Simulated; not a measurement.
# CaH2O2 (Portlandite): further runs on the relaxed cell

An exercise on one series of results from a longer session: the logs are not shown, and one member is left open.

Method: DFT PBEsol, scalar-relativistic, plane waves, PAW.

2 further runs of the same task are left out: 2 set aside as unsound or not needed.

## The structure to begin with

It takes space group P-3m1 (No. 164, trigonal). The conventional cell has a = 3.561 Å, b = 3.561 Å, c = 4.769 Å, α = 90.00°, β = 90.00°, γ = 120.00°. Around Ca (site symmetry -3m) lie 6 O at 2.35 Å. H (site symmetry 3m) is surrounded by 1 O at 0.98 Å. O (site symmetry 3m) has 1 H at 0.98 Å as nearest neighbours.

Coordinates:

```cif
data_structure
_symmetry_space_group_name_H-M 'P-3m1'
_symmetry_Int_Tables_number 164
_cell_length_a 3.5613
_cell_length_b 3.5613
_cell_length_c 4.7691
_cell_angle_alpha 90.000
_cell_angle_beta 90.000
_cell_angle_gamma 120.000
_cell_volume 52.38
loop_
_atom_site_label
_atom_site_type_symbol
_atom_site_symmetry_multiplicity
_atom_site_Wyckoff_symbol
_atom_site_fract_x
_atom_site_fract_y
_atom_site_fract_z
_atom_site_occupancy
Ca1 Ca 1 a 0.00000 0.00000 0.00000 1
H1 H 2 d 0.33333 0.66667 0.55676 1
O1 O 2 d 0.33333 0.66667 0.76125 1
```

This cell was relaxed beforehand with the same method: volume 10.48 Å³/atom, gap on the mesh 4.19 eV.

The first run:

Input file input.yaml:

```yaml
crystal:
  lattice:
    - [3.525328157, 0.0, 0.0]
    - [-1.7626640785, 3.0530237406, 0.0]
    - [0.0, 0.0, 4.7209147676]
  atoms:
    - { symbol: Ca, position: [0.0, 0.0, 0.0] }
    - { symbol: H, position: [0.3333333333, 0.6666666667, 0.5567641582] }
    - { symbol: H, position: [0.6666666667, 0.3333333333, 0.4432358418] }
    - { symbol: O, position: [0.3333333333, 0.6666666667, 0.7612528741] }
    - { symbol: O, position: [0.6666666667, 0.3333333333, 0.2387471259] }
basis:
  ecutwfc: 420
kpoints:
  mp_grid: { grid: [9, 9, 6] }
hamiltonian:
  xc: pbesol
scf:
  occupations: { method: gaussian, width: 0.02 }
output:
  forces: true
  stress: true
  eigenvalues: true
relax:
  adjacent_minimum: "off"
  f_tol: 0.01
  max_steps: 30
  cell: { stress_tol: 0.1, fix: [volume] }
```

Launch:

```console
dft run input.yaml --threads 2 --pin off --max-ram 5120MiB --backend cpu --events-out ev --progress --plain --runs-dir out
```

Among the steps run: Volume × 0.97; Volume × 1.03; The cell scaled to 0.94 of its volume; The cell scaled to 1.06 of its volume; The cell scaled to 0.91 of its volume; Point at V/V0 = 1.10; Volume × 0.88.

One of the session's tables, all rows but one given; the rest of the session is left out.

It belongs to the step «Fit of the equation of state». 

```
volume (Å³/atom)  energy above the lowest point (meV/atom)  pressure (GPa)  gap on the mesh (eV)
           9.219                                      23.4            7.10                  4.73
           9.534                                      12.0            4.66                  4.57
           9.848                                       4.8            2.72                  4.44
          10.162                                         ?               ?                     ?
          10.476                                       0.0           -0.01                  4.19
          10.791                                       1.0           -0.91                  4.08
          11.105                                       3.4           -1.55                  3.98
          11.524                                       8.1           -2.03                  3.85
```

Q: Estimate the row for volume (Å³/atom) = 10.162 from the others.

Worked estimate for «energy above the lowest point (meV/atom)». A straight line through the neighbours (9.848, 4.8) and (10.476, 0.0) gives 4.8 + (0.0 − 4.8) × (10.162 − 9.848) / (10.476 − 9.848) = 2.4; a parabola fitted to 4 rows on both sides gives 1.0.

As computed: energy above the lowest point (meV/atom): 1.1; pressure (GPa): 1.18; gap on the mesh (eV): 4.31. In «energy above the lowest point (meV/atom)» the line misses by +1.3 and the parabola by -0.1.

Wall times with 5 atoms in the input, where recorded: PBEsol fixed-volume relaxation (7 runs), 4.7 to 6.7 s each; PBEsol cell relaxation, 10 s. They ran on 2 threads of Intel Xeon 6975P-C (Granite Rapids). Each time covers all that its run computed. The hosts were shared, and the program was a development build.
